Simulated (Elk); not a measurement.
# Density of states of LiZn

```cif
data_structure
_symmetry_space_group_name_H-M 'Fd-3m:1'
_symmetry_Int_Tables_number 227
_cell_length_a 6.0636
_cell_length_b 6.0636
_cell_length_c 6.0636
_cell_angle_alpha 90.000
_cell_angle_beta 90.000
_cell_angle_gamma 90.000
_cell_volume 222.95
loop_
_atom_site_label
_atom_site_type_symbol
_atom_site_symmetry_multiplicity
_atom_site_Wyckoff_symbol
_atom_site_fract_x
_atom_site_fract_y
_atom_site_fract_z
_atom_site_occupancy
Li1 Li 8 a 0.25000 0.25000 0.25000 1
Zn1 Zn 8 b 0.25000 0.75000 0.25000 1
```

The runs use the primitive cell with vectors (0.000, 3.032, 3.032), (3.032, 0.000, 3.032), (3.032, 3.032, 0.000) Å, to which the k mesh refers.

Structure from Materials Project entry mp-1934 (possibly hypothetical), not relaxed further.

Level of theory: DFT, PBE, all-electron APW+lo, Dirac cores, scalar-relativistic bands (Elk 11.2.3 with local patches).

Sampling and basis: a Γ-centred 9×9×9 k mesh, Fermi–Dirac smearing of 0.0544 eV, R·Kmax = 8 on the mean sphere radius, lmax = 10, no spin polarisation; no run of a second program bears this one out, and levels, gaps and moments can depend on Elk's basis and start.

(1) Which of the resolved shells contributes most within 0.3 eV of the Fermi level?

(2) Tabulate the density of states.

Results:

(1) Zn p, with 24 % of all states there; Li p follows with 5 %.

(2) States per eV and cell, averaged over 0.4 eV, from -5.9 to 3.9 eV, with energies (bin centres) from the Fermi level; empty bins are left out. The partial columns, the largest 3 alone, are parts inside the muffin-tin spheres by angular momentum, or the part between the spheres (interstitial), summed over atoms of an element.
| E (eV) | total | interstitial | Zn p | Zn s |
| --- | --- | --- | --- | --- |
| -5.8 | 0.93 | 0.38 | 0.03 | 0.24 |
| -5.4 | 1.06 | 0.47 | 0.04 | 0.30 |
| -5.0 | 0.86 | 0.40 | 0.04 | 0.26 |
| -4.7 | 0.59 | 0.29 | 0.03 | 0.18 |
| -4.3 | 0.13 | 0.06 | 0.01 | 0.04 |
| -3.9 | 0.25 | 0.14 | 0.03 | 0.07 |
| -3.5 | 1.21 | 0.67 | 0.15 | 0.29 |
| -3.1 | 1.07 | 0.60 | 0.14 | 0.24 |
| -2.7 | 0.63 | 0.35 | 0.09 | 0.14 |
| -2.3 | 0.46 | 0.26 | 0.07 | 0.10 |
| -2.0 | 0.57 | 0.34 | 0.10 | 0.08 |
| -1.6 | 1.18 | 0.74 | 0.24 | 0.08 |
| -1.2 | 1.35 | 0.85 | 0.29 | 0.07 |
| -0.8 | 1.55 | 0.98 | 0.35 | 0.06 |
| -0.4 | 1.43 | 0.90 | 0.33 | 0.05 |
| 0.0 | 1.28 | 0.80 | 0.30 | 0.05 |
| 0.4 | 1.14 | 0.71 | 0.28 | 0.04 |
| 0.7 | 1.01 | 0.62 | 0.25 | 0.04 |
| 1.1 | 0.83 | 0.50 | 0.21 | 0.03 |
| 1.5 | 0.62 | 0.37 | 0.17 | 0.03 |
| 1.9 | 0.41 | 0.24 | 0.11 | 0.02 |
| 2.3 | 0.28 | 0.16 | 0.08 | 0.02 |
| 2.7 | 0.22 | 0.13 | 0.05 | 0.02 |
| 3.1 | 0.78 | 0.47 | 0.06 | 0.10 |
| 3.4 | 2.30 | 1.41 | 0.13 | 0.30 |
| 3.8 | 2.39 | 1.46 | 0.17 | 0.30 |

The Elk run behind this (4 atoms in its input) took 2.7 min on one thread of Intel Xeon Platinum 8259CL (Skylake/Cascade Lake). Launch command: `OMP_NUM_THREADS=1 elk`. The host was shared with other jobs.
